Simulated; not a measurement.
Crystal: NiPt.

```
Pt Ni
1.0
     2.70994    0.00000    0.00000
     0.00000    2.70994    0.00000
     0.00000    0.00000    3.57832
Pt Ni
1 1
Direct
  0.00000 0.00000 0.00000
  0.50000 0.50000 0.50000
```

The cell comes from a database or a generator and needn't be the stable form of this composition.

Alike in all runs: program unnamed; functional PBEsol; potentials or basis built-in PAW; cutoff 420 eV (not typed: the program's choice for these potentials); k mesh 10 × 10 × 8; occupations fermi-dirac, width 0.05 eV.

Starts and where they ended:

```csv
start,free energy over the lowest (meV/atom),net moment (μB),site or absolute moments (μB),gap
"collinear spin, ferromagnetic start of up to 2.5 μB",0.0,1.10,Pt +0.36; Ni +0.76,none (metal or under the smearing width)
"collinear spin, ferromagnetic start of up to 1 μB",0.0,1.10,Pt +0.36; Ni +0.76,none (metal or under the smearing width)
no spin polarisation,13.3,-,-,none (metal or under the smearing width)
"collinear spin, random start of up to 0.81 μB",0.0,1.10,Pt +0.36; Ni +0.76,none (metal or under the smearing width)
```

Allowing spin polarisation gains 13 meV/atom. A still lower state may exist.

Timing: 4 timed runs behind this (PBEsol single point; inputs of 2 atoms) took 1.6 to 7.1 s of wall time each, on 2 threads of Arm Neoverse V2. Launch command: `dft run input.yaml --threads 2 --pin off --max-ram 5632MiB --backend cpu --events-out ev --progress --plain --runs-dir out`. The hosts were shared with other jobs. The program was a development build.
